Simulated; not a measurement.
LDA, PBE, PBEsol and r²SCAN on ZrOs

```
CELL_PARAMETERS angstrom
3.26300 0.00000 0.00000
0.00000 3.26300 0.00000
0.00000 0.00000 3.26300
ATOMIC_POSITIONS crystal
Zr 0.50000 0.50000 0.50000
Os 0.00000 0.00000 0.00000
```

Atom numbers follow the list: Zr1, Os2.

The cell is COD entry 1523503, as deposited and not checked against the literature; nothing was relaxed.

No spin–orbit coupling, which matters for the heavy atoms here.

One fixed cell is solved with several functionals by PAW (frozen-core files), scalar-relativistically. A positive pressure means that the functional wants a larger cell.

The PAW files were made with PBE; their cores are remade for each functional.

Sampling and basis: a Γ-centred 13×13×13 k mesh, Fermi–Dirac smearing of 0.05 eV, cutoff 420 eV, no spin polarisation.

Cutoffs: PBE 420 eV, LDA 420 eV, PBEsol 420 eV, r²SCAN 500 eV.

Q: One of the runs gave P (GPa) = -3.19, lowest level at Γ above −25 eV, from the valence-band top or, without a gap, the Fermi level (eV) = -7.99. Which setting was it?
A. PBEsol
B. PBE
C. LDA
D. r²SCAN

A: A. The full set:
```json
{"setting": "PBE", "P (GPa)": "3.83", "lowest level at Γ above −25 eV, from the valence-band top or, without a gap, the Fermi level (eV)": "-7.97"}
{"setting": "LDA", "P (GPa)": "-7.47", "lowest level at Γ above −25 eV, from the valence-band top or, without a gap, the Fermi level (eV)": "-7.97"}
{"setting": "PBEsol", "P (GPa)": "-3.19", "lowest level at Γ above −25 eV, from the valence-band top or, without a gap, the Fermi level (eV)": "-7.99"}
{"setting": "r²SCAN", "P (GPa)": "2.08", "lowest level at Γ above −25 eV, from the valence-band top or, without a gap, the Fermi level (eV)": "-8.42"}
```

Timing: 4 timed runs behind this (inputs of 2 atoms) needed 5.5 to 25 s of wall time each, on one thread (processor not recorded). The program was a development build.
